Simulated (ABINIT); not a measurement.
Runs of ABINIT 10.8.3 (patched build) on BaRuO3. Symmetry: Pm-3m, No. 221, cubic system. The conventional cell has a = 4.064 Å, b = 4.064 Å, c = 4.064 Å, α = 90.00°, β = 90.00°, γ = 90.00°. Around Ba (site symmetry m-3m) lie 12 O at 2.87 Å. Ru (site symmetry m-3m) has 6 O at 2.03 Å as nearest neighbours. O (site symmetry 4/mmm) has 2 Ru at 2.03 Å as nearest neighbours. The cell is a database's computed one.

| task | level | potentials or basis | cell | k mesh | cutoff (eV) | cell freedom (optcell) | optimiser (ionmov) | cutoff smearing ecutsm (Ha) | force stop (Ha/bohr) | bands in the sums | gap on the mesh (eV) | pressure (GPa) |
| --- | --- | --- | --- | --- | --- | --- | --- | --- | --- | --- | --- | --- |
| single point | LDA | PseudoDojo NC SR LDA v0.4.1 standard | cell relaxed | 5 × 5 × 5 | 1197 | - | - | - | - | - | none | 0.0 |
| relaxation of cell and atoms | LDA | PseudoDojo NC SR LDA v0.4.1 standard | relaxed | 5 × 5 × 5 | 1197 | 2 | 2 | 0.5 | 2e-05 | - | none | 0.0 |
| single point | PBEsol | PseudoDojo NC SR PBEsol v0.4.1 standard | as given | 5 × 5 × 5 | 1034 | - | - | - | - | - | none | -10.4 |
| optical spectrum | PBEsol | PseudoDojo NC SR PBEsol v0.4.1 standard | as given | 8 × 8 × 8, shifted | 1034 | - | - | - | - | 34 | - | (a) |

Alike in all rows: no spin polarisation; smearing fermi-dirac 0.05 eV.

**Question.** Fill in the values left out.

**Answer.** (a) -11.3.

Caveats: this set's barium file shifts pressures by 1 GPa against other sets; this release of the barium file is off; the intraband (Drude) term is left out (some runs); spectra need much finer meshes, so this one isn't converged (some runs); independent-particle spectra lack excitons (some runs).

A k mesh can miss the band edges, and the runs leave out spin-orbit coupling on Ba, Ru.

A gap of «none» marks a metal or a gap under the smearing width.

Time and hardware: 4 timed runs behind this (inputs of 5 atoms) took 42 s to 6.9 min of wall time each, on one thread of AMD EPYC 9R45 (Zen 5) or Arm Neoverse V1. Among them: LDA single point, 42 s; PBEsol single point, 61 s; LDA cell relaxation, 4.1 min. This isn't a like-for-like benchmark. The hosts were shared with other jobs.
